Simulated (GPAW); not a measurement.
The system is ZrSeS.

```
Zr Se S
1.0
     3.75002    0.00000    0.00000
    -1.87501    3.24762    0.00000
     0.00000    0.00000    6.23482
Zr Se S
1 1 1
Direct
  0.00000 0.00000 0.01251
  0.66667 0.33333 0.75338
  0.33333 0.66667 0.23411
```

The cell comes from a database or a generator and needn't be the stable form of this composition.

Base run:

```yaml
Program: GPAW 26.7.0
Functional: PBEsol
Potentials_or_basis: PAW data sets generated in the run's folder for this functional
Cutoff: 600 eV
Basis: pw
k_mesh: 7 × 7 × 4
Occupations: fermi-dirac, width 0.05 eV
Spin: no spin polarisation
Hubbard_terms: Zr d U = 4 eV
```

Its results: band gap on the k mesh 1.26 eV, indirect (least direct gap 2.05 eV); pressure 0.8 GPa; largest force 0.245 eV/Å.

**Question.** After a change of settings the same cell gave: band gap on the k mesh 0.95 eV, indirect (least direct gap 1.61 eV); pressure -1.0 GPa; largest force 0.018 eV/Å. Which change was it?
A. hubbard terms from Zr d U = 4 eV to Zr d U = 6 eV
B. hubbard terms from Zr d U = 4 eV to none
C. hubbard terms from Zr d U = 4 eV to Zr d U = 2 eV

**Answer.** C.

Caveats: this functional lacks dispersion, which binds the layers, so the pressure and a relaxed spacing across them are unreliable.

Wall-clock times with 3 atoms in the input: PBEsol band structure, 2 min; PBEsol+U band structure (6 runs), 2 to 2.2 min each. They ran on one thread of Arm Neoverse V1. This isn't a like-for-like benchmark. The hosts were shared with other jobs.
